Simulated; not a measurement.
Input and command of a calculation (plane waves; scalar-relativistic PAW potentials unless the input names others):

```yaml
crystal:
  lattice:
    - [0.0, 2.8375042035, 2.8375042035]
    - [2.8375042035, 0.0, 2.8375042035]
    - [2.8375042035, 2.8375042035, 0.0]
  atoms:
    - { symbol: Ge, position: [0.0, 0.0, 0.0] }
    - { symbol: Ge, position: [0.25, 0.25, 0.25] }
basis:
  ecutwfc: 500
kpoints:
  mp_grid: { grid: [12, 12, 12] }
hamiltonian:
  xc: r2scan
scf:
  occupations: { method: gaussian, width: 0.02 }
  max_iter: 60
output:
  forces: true
  eigenvalues: true
  stress: true
total_charge: 4
```

```bash
dft run input.yaml --threads 1 --pin off --max-ram 2560MiB --backend cpu --events-out ev --progress --plain --runs-dir out
```

Abridged log:
```
Basis set: ecut = 500 eV, 1211 PW (Γ), exchange–correlation on 120×120×120 points (64 copies of the dense FFT grid, shifted against one another)
Bands: 16, of which v1, the nominal top of the filled ones, is band 12 counted from 1 (11 counted from 0)
Symmetry: 48 space group operations
k-points: 72 of 1728
SCF iter   1: F=—  HF=-8662.073652 eV  |F-HF|=—  |Δ(HF+E_count)|=         —  Δρ=4.84e-1  dr2=5.97e1  dr2_τ=7.13e-2  ethr=1.77e-3  ⟨swp⟩=6.5  Hψ=6978  notcnv=0
SCF iter   2: F=—  HF=-8636.053489 eV  |F-HF|=—  |Δ(HF+E_count)|=    2.60e1  Δρ=1.72e-1  dr2=5.97e0  dr2_τ=4.73e-2  ethr=1.77e-3  ⟨swp⟩=6.0  Hψ=5115  notcnv=0  defer=6
SCF iter   3: F=—  HF=-8630.760542 eV  |F-HF|=—  |Δ(HF+E_count)|=    5.29e0  Δρ=5.87e-2  dr2=1.20e0  dr2_τ=2.00e-2  ethr=1.77e-3  ⟨swp⟩=4.2  Hψ=3948  notcnv=0  defer=8
SCF iter   4: F=—  HF=-8629.727781 eV  |F-HF|=—  |Δ(HF+E_count)|=    1.03e0  Δρ=1.68e-2  dr2=1.70e-1  dr2_τ=9.60e-4  ethr=1.77e-3  ⟨swp⟩=3.1  Hψ=2698  notcnv=0  defer=8
SCF iter   5: F=—  HF=-8629.748657 eV  |F-HF|=—  |Δ(HF+E_count)|=   2.09e-2  Δρ=1.90e-3  dr2=2.04e-3  dr2_τ=6.65e-5  ethr=7.06e-4  ⟨swp⟩=2.9  Hψ=2515  notcnv=0  defer=7
SCF iter   6: F=—  HF=-8629.752164 eV  |F-HF|=—  |Δ(HF+E_count)|=   3.51e-3  Δρ=2.43e-4  dr2=4.01e-5  dr2_τ=5.65e-7  ethr=8.51e-6  ⟨swp⟩=4.0  Hψ=2448  notcnv=0  defer=8
SCF iter   7: F=—  HF=-8629.752262 eV  |F-HF|=—  |Δ(HF+E_count)|=   9.75e-5  Δρ=2.14e-5  dr2=1.91e-7  dr2_τ=5.54e-9  ethr=1.67e-7  ⟨swp⟩=3.2  Hψ=2139  notcnv=0  defer=7
SCF iter   8: F=-8629.752263 eV  HF=-8629.752263 eV  |F-HF|=3.25e-9  |Δ(HF+E_count)|=   6.98e-7  Δρ=3.44e-6  dr2=2.57e-9  dr2_τ=4.36e-11  ethr=4.17e-10  ⟨swp⟩=7.7  Hψ=6320  notcnv=0
SCF 1 converged in 8 iterations: F = -8629.752263 eV  dr2 = 2.57e-9
SCF converged after 8 iterations
Free energy (F): -8629.752263 eV
Harris-Foulkes:  -8629.752263 eV  (|F-HF|=3.25e-9)
Internal energy: -8629.751912 eV  (E = F + TS)
E sigma→0 (E₀):  -8629.752087 eV
Entropy (-TS):   -0.000350 eV (-0.175 meV/atom)
Fermi energy:    5.123416 eV
--- Forces (eV/Å), atoms counted from 1 ---
  atom   1  Ge     0.00000000     0.00000000     0.00000000
  atom   2  Ge     0.00000000     0.00000000     0.00000000
--- Stress (GPa, compression-positive) ---
       44.444502       0.000000       0.000000
        0.000000      44.444502       0.000000
        0.000000       0.000000      44.444502
  P = ⅓ Tr σ = 44.4445 GPa (444.445 kbar)
```

Problem. Find the fault.

Solution. The fault is a net charge on a solid that should be neutral, 4 electrons a cell too few, offset by a uniform background, so that energy and pressure hang on that convention (total_charge: not typed → 4, the first being the value of the sound run). Setting it back cures it. The run converged all the same, with a total energy on another zero, pressure 44.44 GPa (with the neutralising background of the charged cell), largest force 0.000 eV/Å, no gap on the mesh, so convergence alone doesn't show that an input is right. A reference run from the same start on usual settings converged with pressure 0.00 GPa, largest force 0.000 eV/Å, gap on the mesh 0.35 eV.

It took 10 s on 1 thread of Arm Neoverse V1 (shared host), peak memory 0.45 GiB.